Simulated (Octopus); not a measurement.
**ScF3 under changes of volume**

One of the cells (16.150 Å³/atom); the others are scaled copies at fixed shape and fractional positions:

```xyz
4
Lattice="4.0125 0.0000 0.0000 0.0000 4.0125 0.0000 0.0000 0.0000 4.0125" Properties=species:S:1:pos:R:3 pbc="T T T"
Sc    0.0000    0.0000    0.0000
F     0.0000    0.0000    2.0062
F     0.0000    2.0062    0.0000
F     2.0062    0.0000    0.0000
```

* Program: Octopus 16.4
* Functional: PBE
* Potentials or basis: pseudodojo_pbe (PseudoDojo 0.5, PBE)
* Grid spacing: 0.118 Å
* k mesh: 7 × 7 × 7
* Occupations: fermi-dirac, width 0.05 eV
* Spin: no spin polarisation

```tsv
volume (Å³/atom)	energy over the lowest point (meV/atom)	gap on the mesh (eV)
15.181	55.66	6.73
15.504	34.48	6.62
15.827	?	?
16.150	8.46	6.40
16.473	2.27	6.29
16.796	0.00	6.19
17.119	1.93	6.08
```

What does the run at 15.827 Å³/atom give?

Energy over the lowest point 19.45 meV/atom; gap on the mesh 6.51 eV.

Worked out: A Birch-Murnaghan fit of order 3 (a polynomial in V^(-2/3)) to the other rows has its minimum at 16.81 Å³/atom with B0 = V·E''(V) = 96 GPa and B' = 3.9. It gives 19.00 meV/atom at 15.827 Å³/atom, against the run's 19.45. A straight line through the other rows of the gap, of slope -5.4 eV per unit of ln V, gives 6.51 eV, against the run's 6.51.

Energies are extrapolated to zero smearing.

Caveats: an odd mesh through Γ misses points on the zone boundary, where band edges often lie.

Cost: 7 timed runs behind this (PBE equation of state; inputs of 4 atoms) took 5.7 to 6 min of wall time each (median 5.9 min), on one thread of Arm Neoverse V1. Launch command: `OMP_NUM_THREADS=1 octopus > out.log`. The hosts were shared with other jobs.
